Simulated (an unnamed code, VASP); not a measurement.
## Two plane-wave programs on TiSe2

The input INCAR:

```
SYSTEM = TiSe2
  PREC = Accurate
  ENCUT = 630
  EDIFF = 1E-6
  ISMEAR = -1
  SIGMA = 0.05
  LREAL = .FALSE.
  LASPH = .TRUE.
  NELM = 100
  ALGO = Normal
  ISIF = 3
  LWAVE = .FALSE.
  LCHARG = .FALSE.
  GGA = PE
  IBRION = 2
  NSW = 40
  EDIFFG = -0.005
```

The input KPOINTS:

```
regular mesh
0
G
  9 9 5
  0 0 0
```

Contents of POSCAR:

```
TiSe2
1.0
    3.5360000000      0.0000000000      0.0000000000
   -1.7680000000      3.0622658278      0.0000000000
    0.0000000000      0.0000000000      6.0040000000
Se Ti
2 1
Direct
    0.6666666667      0.3333333333      0.7448000000
    0.3333333333      0.6666666667      0.2552000000
    0.0000000000      0.0000000000      0.0000000000
```

The input input.yaml:

```yaml
crystal:
  lattice:
    - [3.536, 0.0, 0.0]
    - [-1.768, 3.0622658278, 0.0]
    - [0.0, 0.0, 6.004]
  atoms:
    - { symbol: Se, position: [0.6666666667, 0.3333333333, 0.7448] }
    - { symbol: Se, position: [0.3333333333, 0.6666666667, 0.2552] }
    - { symbol: Ti, position: [0.0, 0.0, 0.0] }
hamiltonian:
  xc: pbe
  pseudopotentials: { kind: paw }
kpoints:
  mp_grid: { grid: [9, 9, 5] }
scf:
  occupations: { method: fermi_dirac, width: 0.05 }
output:
  forces: true
  stress: true
relax:
  f_tol: 0.01
  max_steps: 40
  cell: { stress_tol: 0.05 }
```

Alike in both runs: task relaxation of cell and atoms; functional PBE; k mesh 9 × 9 × 5; occupations fermi-dirac, width 0.05 eV; no spin polarisation.

|  | VASP | unnamed code |
| --- | --- | --- |
| version | VASP 6.6.1 | unnamed code |
| potentials or method | VASP PAW PBE potentials, release 64 (Se_GW, Ti_sv_GW) | unnamed-code PAW |
| plane-wave cutoff (eV) | 630 | 420 |
| valence electrons in the cell | 24 | 44 |

```tsv
	VASP	unnamed code	unnamed code less VASP
relaxed volume (Å³/atom)	23.27	24.40	+1.128
relaxed cell length with the largest relative difference (Å)	6.441	6.737	+0.2956
energy change over the relaxation (meV/atom)	-6	-10	-4.1
```

The two sets of potentials don't hold the same shells in valence.

Caveats: this functional lacks dispersion, which binds the layers, so the pressure and a relaxed spacing across them are unreliable; the plane-wave basis is chosen anew once the cell has moved, so the energies of steps on either side of that aren't comparable (unnamed code); the volume moved by +13 % from the deposited cell, more than functionals usually miss (unnamed code). Zero-point motion and thermal expansion aren't in these numbers. PBE usually gives volumes a little too large and moduli too small.

Cost of the runs:

- unnamed code: 117 s of wall time on 2 threads of an Intel Xeon at 2.5 GHz (Skylake/Cascade Lake), started by `dft run input.yaml --threads 2 --pin off --max-ram 5632MiB --backend cpu --events-out ev --progress --plain --runs-dir out`.

Each run was timed once on a host shared with other jobs, which can slow it. The unnamed code's time covers its whole relaxation, of 11 steps. The unnamed code was a development build.
